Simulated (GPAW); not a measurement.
# GaN (F-43m) in GPAW: further runs

The runs below take GaN through band structure, equation of state, with M06-L, PBE, OLYP+D3.

Everything below comes from runs of GPAW 26.7.0. Logs are shortened: lines on timing, memory, paths and dates and some standing lists are left out, and cuts for length are marked. The log counts tension as positive stress, the text compression.

**The experiment to reproduce.**

A printed reference work, textbook reports, for a bulk crystal of GaN at 0 K: band gap 3.299 eV (direct).

The results are compared with them further down.

**1. The structure**

It takes space group F-43m (No. 216, cubic). The conventional cell has a = 4.507 Å, b = 4.507 Å, c = 4.507 Å, α = 90.00°, β = 90.00°, γ = 90.00°. Around Ga (site symmetry -43m) lie 4 N at 1.95 Å. N (site symmetry -43m) is surrounded by 4 Ga at 1.95 Å.

The cell is a database's computed one.

**2. Band structure, M06-L, spin-orbit coupling, no magnetisation**

run.py

```python
import numpy as np
from ase.dft.bandgap import bandgap
from ase.io import write
from ase.spacegroup import crystal
from ase.units import GPa
from gpaw import GPAW, PW
from gpaw.spinorbit import soc_eigenstates

# Ga 4a
# N 4d
atoms = crystal(['Ga', 'N'],
                basis=[[0.0, 0.0, 0.0],
                       [0.25, 0.25, 0.75]],
                spacegroup=216, setting=1,  # F-43m
                cellpar=[4.50700122, 4.50700122, 4.50700122, 90.0, 90.0, 90.0],
                primitive_cell=True)

calc = GPAW(mode=PW(800),
            xc='M06-L',
            kpts={'size': (10, 10, 10), 'gamma': True},
            occupations={'name': 'fermi-dirac', 'width': 0.05},
            nbands=11,
            convergence={'density': 1e-05, 'energy': 1e-05},
            maxiter=150,
            txt='gpaw.txt')
atoms.calc = calc
energy = atoms.get_potential_energy()
forces = atoms.get_forces()
stress = atoms.get_stress()
calc.write('gs.gpw')
write('result.traj', atoms)
print(f'Energy: {energy:.6f} eV')
print('Forces (eV/A):')
print(forces.round(4))
print('Stress (GPa):', (stress / GPa).round(3))
print('Fermi level:', round(calc.get_fermi_level(), 4), 'eV')
print(f'Gap: {bandgap(calc)[0]:.4f} eV, direct: {bandgap(calc, direct=True)[0]:.4f} eV')

path = atoms.cell.bandpath('GXWKGLUWLK,UX', npoints=80, eps=1e-4)
bs_calc = calc.fixed_density(kpts=path, symmetry='off', nbands=19,
                             convergence={'bands': 'CBM+6.0', 'eigenstates': 1e-6}, txt='bands.txt')
bs = bs_calc.band_structure()
bs.write('bs.json')
print(f'Gap on the path: {bandgap(bs_calc)[0]:.4f} eV')

soc = soc_eigenstates(bs_calc, theta=90, phi=0, ignore_xc_potential=True)
np.savetxt('soc_bands.dat', soc.eigenvalues(), fmt='%.4f')
mesh = soc_eigenstates('gs.gpw', theta=90, phi=0, ignore_xc_potential=True)
np.savetxt('soc_mesh.dat', mesh.eigenvalues(), fmt='%.4f')
print('Fermi level with spin-orbit coupling:', round(mesh.fermi_level, 4), 'eV')
```

Potentials or basis: GPAW PAW data sets (gpaw-data 1.2.1), pw.

Launch:

```sh
$ OMP_NUM_THREADS=1 python run.py
```

gpaw.txt:

```text
__  _  _
 | _ |_)|_||  |
 |__||  | ||/\| - 26.7.0

Input parameters:
  mode=PW(ecut=800.0),
  convergence={'density': 1e-05, 'energy': 1e-05},
  kpts=MonkhorstPack(size=(10, 10, 10), gamma=True),
  maxiter=150,
  nbands=11,
  occupations=Occupations(name='fermi-dirac', width=0.05),
  xc=XC(name='M06-L')

Diagonalizing LCAO Hamiltonian
Converting LCAO to pw mode

                  N

       Ga

Atoms  # Å, Bohr magnetons
|   | symbol |        x |        y |        z |    initial magnetic moments |
|---|--------|----------|----------|----------|-----------------------------|
| 0 |     Ga | 0.000000 | 0.000000 | 0.000000 | ( 0.0000,  0.0000,  0.0000) |
| 1 |      N | 3.380251 | 3.380251 | 3.380251 | ( 0.0000,  0.0000,  0.0000) |

Unit cell  # Å
| periodic |        x |        y |        z |  lengths |    angles |
|----------|----------|----------|----------|----------|-----------|
|      yes | 0.000000 | 2.253501 | 2.253501 | 3.186931 | 60.000000 |
|      yes | 2.253501 | 0.000000 | 2.253501 | 3.186931 | 60.000000 |
|      yes | 2.253501 | 2.253501 | 0.000000 | 3.186931 | 60.000000 |

Number of symmetries: 24
Symmetry operations  # r_c * U_cc + t_c -> r_c
|    | kind |            matrix            |
|----|------|------------------------------|
|  0 |  E   |  1, 0, 0,  0, 1, 0,  0, 0, 1 |
|  1 |  σ   |  1, 0, 0,  0, 0, 1,  0, 1, 0 |
|  2 |  σ   |  1, 0,-1,  0, 1,-1,  0, 0,-1 |
|  3 |  C3  |  1, 0,-1,  0, 0,-1,  0, 1,-1 |
|  4 |  C3  |  1,-1, 0,  0,-1, 1,  0,-1, 0 |
|  5 |  σ   |  1,-1, 0,  0,-1, 0,  0,-1, 1 |
|  6 |  σ   |  0, 1, 0,  1, 0, 0,  0, 0, 1 |
|  7 |  C3  |  0, 1, 0,  0, 0, 1,  1, 0, 0 |
|  8 |  C2  |  0, 1,-1,  1, 0,-1,  0, 0,-1 |
|  9 |  S4  |  0, 1,-1,  0, 0,-1,  1, 0,-1 |
| 10 |  C3  |  0, 0, 1,  1, 0, 0,  0, 1, 0 |
| 11 |  σ   |  0, 0, 1,  0, 1, 0,  1, 0, 0 |
| 12 |  S4  |  0, 0,-1,  1, 0,-1,  0, 1,-1 |
| 13 |  C3  |  0, 0,-1,  0, 1,-1,  1, 0,-1 |
| 14 |  S4  |  0,-1, 1,  1,-1, 0,  0,-1, 0 |
| 15 |  C2  |  0,-1, 1,  0,-1, 0,  1,-1, 0 |
| 16 |  C3  |  0,-1, 0,  1,-1, 0,  0,-1, 1 |
| 17 |  S4  |  0,-1, 0,  0,-1, 1,  1,-1, 0 |
| 18 |  S4  | -1, 1, 0, -1, 0, 1, -1, 0, 0 |
| 19 |  C3  | -1, 1, 0, -1, 0, 0, -1, 0, 1 |
| 20 |  C3  | -1, 0, 1, -1, 1, 0, -1, 0, 0 |
| 21 |  S4  | -1, 0, 1, -1, 0, 0, -1, 1, 0 |
| 22 |  σ   | -1, 0, 0, -1, 1, 0, -1, 0, 1 |
| 23 |  C2  | -1, 0, 0, -1, 0, 1, -1, 1, 0 |

BZ-sampling:
  Number of BZ points: 1000
  Number of IBZ points: 47

  Monkhorst-Pack size: [10, 10, 10]
  Monkhorst-Pack shift: [0.05, 0.05, 0.05]

K-points  # in reciprocal-cell coordinates
|     |                                coordinates |     weight |
|-----|--------------------------------------------|------------|
|   0 | (  0.00000000,   0.00000000,   0.00000000) | 0.00100000 |
|   1 | (  0.10000000,   0.10000000,   0.00000000) | 0.00600000 |
|   2 | (  0.10000000,   0.10000000,   0.10000000) | 0.00800000 |
|   3 | (  0.20000000,   0.10000000,   0.10000000) | 0.01200000 |
|   4 | (  0.20000000,   0.20000000,   0.00000000) | 0.00600000 |
|   5 | (  0.20000000,   0.20000000,   0.10000000) | 0.02400000 |
|   6 | (  0.20000000,   0.20000000,   0.20000000) | 0.00800000 |
|   7 | (  0.30000000,   0.20000000,   0.10000000) | 0.02400000 |
|   8 | (  0.30000000,   0.20000000,   0.20000000) | 0.02400000 |
|   9 | (  0.30000000,   0.30000000,   0.00000000) | 0.00600000 |
| ... |                                            |            |
|  46 | (  0.50000000,   0.50000000,   0.50000000) | 0.00400000 |

Plane wave coefficients: 1243
Cutoff: 800.0 eV

Spin-components: 1 (collinear spins)
Bands:           11
Projectors:      10
Spin-degeneracy: 2
Datatype:        complex128

Parallelization:
  kpt:    1
  domain: 1
  band:   1

Density:
  Valence electrons: 8.0
  Components: 1
  Grid points: [21 21 21]
  Charge: 0.0  # |e|

Potential:
  Grid points: [21 21 21]

species:
  Ga:
    name:    Gallium
    Z:       31.0
    valence: 3
    core:    28
    charge:  0.0  # [|e|]
    compensation charges:
      type: gauss
      rc: 0.37  # [Å]
      lmax: 2
    cutoffs:
      filter: 2.06  # [Å]
      core: 4.17  # [Å]
    projectors
    | kind |    occ | energy [eV] | rcut [Å] |
    |------|--------|-------------|----------|
    |   4s |  2.000 |      -8.945 |    1.164 |
    |   4p |  1.000 |      -2.580 |    1.164 |
    |    s |        |      18.266 |    1.164 |
    |    p |        |      24.631 |    1.164 |
    |    d |        |       0.000 |    1.164 |

    Using partial waves for Ga as LCAO basis

  N:
    name:    Nitrogen
    Z:       7.0
    valence: 5
    core:    2
    charge:  0.0  # [|e|]
    compensation charges:
      type: gauss
      rc: 0.18  # [Å]
      lmax: 2
    cutoffs:
      filter: 1.11  # [Å]
      core: 0.96  # [Å]
    projectors
    | kind |    occ | energy [eV] | rcut [Å] |
    |------|--------|-------------|----------|
    |   2s |  2.000 |     -18.583 |    0.603 |
    |   2p |  3.000 |      -7.089 |    0.529 |
    |    s |        |       8.629 |    0.603 |
    |    p |        |      20.123 |    0.529 |
    |    d |        |       0.000 |    0.577 |

    Using partial waves for N as LCAO basis

Reference energy: -54366.393033  # eV

eigensolver:
  PPCG
  Converge bands: occupied
  niter=2

density mixing:
  MSR1-Mixer
  Pratt-step length: 0.05
  Maximum mixing coefficient: 0.75
  Old densities: 10
  SVD Regularization: 0.005
  Good broyden scale: 1.0
  Trust region scale: 1.0
  Backstep threshold: 4.0
  History deletion threshold: 6.0
  Fourier metric: weight=20.0, sigma=0.015

occupation numbers:
  Fermi-Dirac:
    width: 0.0500  # eV

poisson solver:
  ecut: 6400.0  # eV

xc functional:
  name: M06-L with 2 nearest neighbor stencil

convergence criteria:
- Maximum integral of absolute [dens]ity change: 1e-05 electrons / valence electron
- Maximum [total energy] change in last 3 cyles: 1e-05 eV / valence electron
- Maximum integral of absolute [eigenst]ate change: 4e-08 eV^2 / valence electron
maximum number of iterations: 150

SCF iterations
|iter     | |      energy | eigst |  dens |
|---------|-|-------------|-------|-------|
|iter:   1| | -494.589881 | +3.04 |       |
|iter:   2| |  -12.702408 | +1.85 | +0.03 |
|iter:   3| |  -19.793628 | +0.75 | -0.68 |
|iter:   4| |  -18.983800 | -0.71 | -0.70 |
|iter:   5| |  -19.077137 | -1.50 | -0.71 |
|iter:   6| |  -19.014368 | -0.94 | -0.84 |
|iter:   7| |  -19.545270 | -0.96 | -1.13 |
|iter:   8| |  -19.551070 | -2.59 | -0.97 |
|iter:   9| |  -19.139820 | -1.35 | -1.01 |
|iter:  10| |  -19.049243 | -1.83 | -1.34 |
|iter:  11| |  -18.956375 | -1.94 | -1.69 |
|iter:  12| |  -19.034437 | -2.39 | -1.61 |
|iter:  13| |  -19.052932 | -2.05 | -1.67 |
|iter:  14| |  -19.059798 | -2.64 | -2.35 |
|iter:  15| |  -19.062045 | -3.41 | -2.71 |
|iter:  16| |  -19.061610 | -4.10 | -3.31 |
|iter:  17| |  -19.061640 | -5.11 | -3.67 |
|iter:  18| |  -19.061656c| -5.14 | -3.84 |
|iter:  19| |  -19.061653c| -5.82 | -4.16 |
|iter:  20| |  -19.061654c| -7.28 | -4.71 |
|iter:  21| |  -19.061654c| -7.75c| -5.11c|

Converged in 21 steps
Energy contributions relative to reference atoms: (reference = -54366.393033)

Energy contributions:
  Kinetic:          30.116623
  Coulomb:         -25.685509
  Zero:              0.202227
  External:          0.000000
  Xc:              -23.694995
  Entropy:          -0.000000
  Spinorbit:         0.000000
  ----------------------------
  Free energy:     -19.061654
  Extrapolated:    -19.061654

dipole moment: (-10.256549, -10.256549, -10.256549)  # |e|*Ang

Fermi level: 7.472
Eigenvalues  # (at kpt = [0.000, 0.000, 0.000])
| band index |      eig [eV] | occ [0-2] |
|------------|---------------|-----------|
|          0 |       -10.408 |     2.000 |
|          1 |         6.391 |     2.000 |
|          2 |         6.393 |     2.000 |
|          3 |         6.393 |     2.000 |
|          4 |         8.305 |     0.000 |
|          5 |        17.722 |     0.000 |
|          6 |        17.722 |     0.000 |
|          7 |        17.722 |     0.000 |
|          8 |        23.643 |     0.000 |
|          9 |        25.488 |     0.000 |
|         10 |        25.525 |     0.000 |

Gap: 1.913 eV
Transition (v -> c):
  (s=0, k=0, n=3, [0.00, 0.00, 0.00]) -> (s=0, k=0, n=4, [0.00, 0.00, 0.00])
No difference between direct/indirect transitions

Forces  # eV/Ang
|        x |        y |        z |
|----------|----------|----------|
| -0.00000 | -0.00000 | -0.00000 |  # Ga   0
|  0.00000 |  0.00000 |  0.00000 |  # N    1

Stress tensor  # eV/Ang^3
|         x |         y |         z |
|-----------|-----------|-----------|
| -0.085312 | -0.000000 |  0.000000 |
| -0.000000 | -0.085312 |  0.000000 |
|  0.000000 |  0.000000 | -0.085312 |

# Writing to gs.gpw (mode='')
```

Run time: 2.1 min. Hardware: 1 thread of Intel Xeon Platinum 8488C (Sapphire Rapids), shared host; peak memory 0.31 GiB.

What came out:

* Free energy: -19.0617 eV
* Pressure: 13.7 GPa
* Band gap on the k mesh: 1.90 eV, direct
* Band gap along the path: 1.91 eV, direct

Levels at the corners of the path, in eV from the valence-band top:
```tsv
point	band 6	band 7	band 8	band 9	band 10	band 11
Γ	0.00	0.00	0.00	1.91	1.91	11.09
X	-2.63	-2.59	-2.59	3.64	3.64	7.16
W	-3.75	-3.52	-3.46	6.51	6.51	9.16
K	-4.20	-2.10	-2.10	5.34	5.34	8.48
Γ	0.00	0.00	0.00	1.91	1.91	11.09
L	-0.96	-0.92	-0.92	5.12	5.12	9.09
U	-4.20	-2.10	-2.10	5.34	5.34	8.48
W	-3.75	-3.52	-3.46	6.51	6.51	9.16
L	-0.96	-0.92	-0.92	5.12	5.12	9.09
K	-4.20	-2.10	-2.10	5.34	5.34	8.48
U	-4.20	-2.10	-2.10	5.34	5.34	8.48
X	-2.63	-2.59	-2.59	3.64	3.64	7.16
```

Caveat: the data sets keep Ga 3d, Li 1s and Be 1s frozen, and some such compounds lay over 1.5 % in volume off other programs; spin-orbit coupling was added after a scalar SCF, so levels and gaps hold it while energy, forces, pressure and moments don't; this program's spin-orbit splittings come out too wide for heavy elements; the PAW data sets were made with another functional, which shifts forces and pressure a little.

**3. Equation of state, PBE**

run.py

```python
from ase import Atoms
from ase.eos import EquationOfState
from ase.io import Trajectory
from ase.units import GPa
from gpaw import GPAW, PW, setup_paths

setup_paths.insert(0, '.')

atoms = Atoms(['Ga', 'N'],
              cell=[[0.0, 2.2535006075, 2.2535006075],
                    [2.2535006075, 0.0, 2.2535006075],
                    [2.2535006075, 2.2535006075, 0.0]],
              scaled_positions=[[0.0, 0.0, 0.0],
                                [0.25, 0.25, 0.25]],
              pbc=True)

traj = Trajectory('eos.traj', 'w')
volumes, energies = [], []
for x in [0.94, 0.96, 0.98, 1.0, 1.02, 1.04, 1.06]:
    a = atoms.copy()
    a.set_cell(atoms.cell * x**(1 / 3), scale_atoms=True)
    calc = GPAW(mode=PW(800),
                xc='PBE',
                kpts={'size': (10, 10, 10), 'gamma': True},
                occupations={'name': 'fermi-dirac', 'width': 0.05},
                nbands=11,
                convergence={'density': 1e-05, 'energy': 1e-05},
                maxiter=150,
                txt=f'eos-{x:.2f}.txt')
    a.calc = calc
    energies.append(a.get_potential_energy(force_consistent=True))
    volumes.append(a.get_volume())
    p = -a.get_stress()[:3].mean() / GPa
    calc.write(f'eos-{x:.2f}.gpw')
    traj.write(a)
    print(f'{x:.2f} {volumes[-1]:10.4f} A^3 {energies[-1]:14.6f} eV {p:9.3f} GPa', flush=True)

v0, e0, B = EquationOfState(volumes, energies, eos='birchmurnaghan').fit()
print(f'V0 = {v0:.4f} A^3, E0 = {e0:.6f} eV, B0 = {B / GPa:.2f} GPa')
```

Potentials or basis: PAW data sets generated in the run's folder for this functional, pw.

Launch:

```sh
$ gpaw-setup -f PBE Ga N
$ OMP_NUM_THREADS=1 python run.py
```

Wall time 89 s (1 thread of Intel Xeon Platinum 8488C (Sapphire Rapids), shared host); peak memory 0.22 GiB.

The run converged. Its results:

```
Equilibrium volume : 12.18 Å³/atom (rough: see the caveat)
Bulk modulus       : 182 GPa (rough)
```

Energy against volume, from the lowest point:
| volume (Å³/atom) | energy (meV/atom) |
| --- | --- |
| 10.757 | 119.63 |
| 10.986 | 80.88 |
| 11.215 | 50.84 |
| 11.444 | 28.46 |
| 11.673 | 12.96 |
| 11.902 | 3.66 |
| 12.131 | 0.00 |

Caveat: the data sets keep Ga 3d, Li 1s and Be 1s frozen, and some such compounds lay over 1.5 % in volume off other programs; the minimum lies near or beyond the end of the volumes run.

**4. Equation of state, OLYP+D3**

Changes to run.py since step 3:

```diff
@@ -1,2 +1,3 @@
 from ase import Atoms
+from ase.calculators.mixing import SumCalculator
 from ase.eos import EquationOfState
@@ -4,2 +5,3 @@
 from ase.units import GPa
+from dftd3.ase import DFTD3
 from gpaw import GPAW, PW, setup_paths
@@ -22,3 +24,3 @@
     calc = GPAW(mode=PW(800),
-                xc='PBE',
+                xc='GGA_X_OPTX+GGA_C_LYP',
                 kpts={'size': (10, 10, 10), 'gamma': True},
@@ -27,6 +29,7 @@
                 convergence={'density': 1e-05, 'energy': 1e-05},
+                eigensolver='davidson',
                 maxiter=150,
                 txt=f'eos-{x:.2f}.txt')
-    a.calc = calc
-    energies.append(a.get_potential_energy(force_consistent=True))
+    a.calc = SumCalculator([calc, DFTD3(method='olyp', damping='d3zero')])
+    energies.append(a.get_potential_energy())
     volumes.append(a.get_volume())
```

Potentials or basis: PAW data sets generated in the run's folder for this functional, pw.

Launch:

```sh
$ gpaw-setup -f GGA_X_OPTX+GGA_C_LYP Ga N
$ OMP_NUM_THREADS=1 python run.py
```

What it wrote:

```text
__  _  _
 | _ |_)|_||  |
 |__||  | ||/\| - 26.7.0

Input parameters:
  mode=PW(ecut=800.0),
  convergence={'density': 1e-05, 'energy': 1e-05},
  eigensolver=Davidson(niter=2),
  kpts=MonkhorstPack(size=(10, 10, 10), gamma=True),
  maxiter=150,
  nbands=11,
  occupations=Occupations(name='fermi-dirac', width=0.05),
  xc=XC(name='GGA_X_OPTX+GGA_C_LYP')

Diagonalizing LCAO Hamiltonian
Converting LCAO to pw mode

           N
       Ga

Atoms  # Å, Bohr magnetons
|   | symbol |        x |        y |        z |    initial magnetic moments |
|---|--------|----------|----------|----------|-----------------------------|
| 0 |     Ga | 0.000000 | 0.000000 | 0.000000 | ( 0.0000,  0.0000,  0.0000) |
| 1 |      N | 1.103749 | 1.103749 | 1.103749 | ( 0.0000,  0.0000,  0.0000) |

Unit cell  # Å
| periodic |        x |        y |        z |  lengths |    angles |
|----------|----------|----------|----------|----------|-----------|
|      yes | 0.000000 | 2.207498 | 2.207498 | 3.121873 | 60.000000 |
|      yes | 2.207498 | 0.000000 | 2.207498 | 3.121873 | 60.000000 |
[... 175 lines left out ...]
Converged in 10 steps
Energy contributions relative to reference atoms: (reference = -54390.447083)

Energy contributions:
  Kinetic:          44.515676
  Coulomb:         -38.271255
  Zero:              0.144873
  External:          0.000000
  Xc:              -17.149533
  Entropy:          -0.000000
  Spinorbit:         0.000000
  ----------------------------
  Free energy:     -10.760238
  Extrapolated:    -10.760238

dipole moment: (-12.169478, -12.169478, -12.169478)  # |e|*Ang

Fermi level: 8.614
Eigenvalues  # (at kpt = [0.000, 0.000, 0.000])
| band index |      eig [eV] | occ [0-2] |
|------------|---------------|-----------|
|          0 |        -9.136 |     2.000 |
|          1 |         7.278 |     2.000 |
|          2 |         7.278 |     2.000 |
|          3 |         7.278 |     2.000 |
|          4 |         9.672 |     0.000 |
|          5 |        18.284 |     0.000 |
|          6 |        18.284 |     0.000 |
|          7 |        18.284 |     0.000 |
|          8 |        26.315 |     0.000 |
|          9 |        26.336 |     0.000 |
|         10 |        26.365 |     0.000 |

Gap: 2.393 eV
Transition (v -> c):
  (s=0, k=0, n=3, [0.00, 0.00, 0.00]) -> (s=0, k=0, n=4, [0.00, 0.00, 0.00])
No difference between direct/indirect transitions

Stress tensor  # eV/Ang^3
|         x |         y |         z |
|-----------|-----------|-----------|
| -0.187561 |  0.000000 | -0.000000 |
|  0.000000 | -0.187561 | -0.000000 |
| -0.000000 | -0.000000 | -0.187561 |

# Writing to eos-0.94.gpw (mode='')
```

stdout:

```text
0.94    21.5145 A^3     -11.773975 eV    19.828 GPa
0.96    21.9722 A^3     -11.824150 eV    14.076 GPa
0.98    22.4300 A^3     -11.858510 eV     8.940 GPa
1.00    22.8877 A^3     -11.879053 eV     4.365 GPa
1.02    23.3455 A^3     -11.887304 eV     0.290 GPa
1.04    23.8033 A^3     -11.884285 eV    -3.347 GPa
1.06    24.2610 A^3     -11.871584 eV    -6.581 GPa
V0 = 23.4465 A^3, E0 = -11.887492 eV, B0 = 192.78 GPa
```

Run time: 81 s. Hardware: 1 thread of Intel Xeon Platinum 8488C (Sapphire Rapids), shared host; peak memory 0.22 GiB.

Results:

```
Equilibrium volume                      : 11.72 Å³/atom
Bulk modulus                            : 193 GPa
Pressure derivative of the bulk modulus : 4.9
```

Energy against volume, from the lowest point:
```tsv
volume (Å³/atom)	energy (meV/atom)
10.757	56.66
10.986	31.58
11.215	14.40
11.444	4.13
11.673	0.00
11.902	1.51
12.131	7.86
```

Caveat: the data sets keep Ga 3d, Li 1s and Be 1s frozen, and some such compounds lay over 1.5 % in volume off other programs.

**5. How close it comes**

Step 2. Against the measured gap of GaN, 3.299 eV (direct; 0 K; a printed reference work, textbook), the calculated 1.91 eV is off by -1.39 eV. The value is that of M06-L, without temperature or zero-point motion. The cell is a database's relaxed one, not the measured one, which moves gaps too.
